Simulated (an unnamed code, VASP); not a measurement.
# Li2S in VASP and in the unnamed code

```xyz
3
Lattice="0.0000 2.8528 2.8528 2.8528 0.0000 2.8528 2.8528 2.8528 0.0000" Properties=species:S:1:pos:R:3 pbc="T T T"
Li    1.4264    1.4264    1.4264
Li    4.2792    4.2792    4.2792
S     0.0000    0.0000    0.0000
```

Alike in both runs: functional PBE; k mesh 8 × 8 × 8; occupations gaussian, width 0.02 eV; no spin polarisation.

The unnamed code relaxed the structure, and its values are those at the end. VASP's run is a single point on that final structure, the one shown.

```csv
,VASP,unnamed code
version,VASP 6.6.1,unnamed code
potentials or method,"VASP PAW PBE potentials, release 64 (Li_sv, S)","scalar-relativistic, plane waves, PAW"
plane-wave cutoff (eV),520,420
valence electrons in the cell,12,12
```

```tsv
	VASP	unnamed code	unnamed code less VASP
gap on the k mesh at the Fermi level (eV)	3.39	3.39	+0.002
least direct gap on the mesh (eV)	4.26	4.25	-0.010
```

The functional is the same, so the differences come from potentials, cutoffs and numerics.

 PBE gaps usually lie below the measured ones, often by a third to a half. A k mesh can miss the band edges.

Cost of the runs:

|  | VASP | unnamed code |
| --- | --- | --- |
| wall time | not given | 1.1 s |
| run on | 1 core | 4 threads |
| processor | Intel Xeon Platinum 8259CL (Skylake/Cascade Lake) | Arm Neoverse V2 |
| launch command | `mpirun -np 1 vasp_std > vasp.out` | `dft run input.yaml --threads 4 --pin off --max-ram 10240MiB --backend cpu --events-out ev --progress --plain --runs-dir out` |

Each run was timed once on a host shared with other jobs, which can slow it. The unnamed code's time covers its whole relaxation, of 4 steps. The unnamed code was a development build.
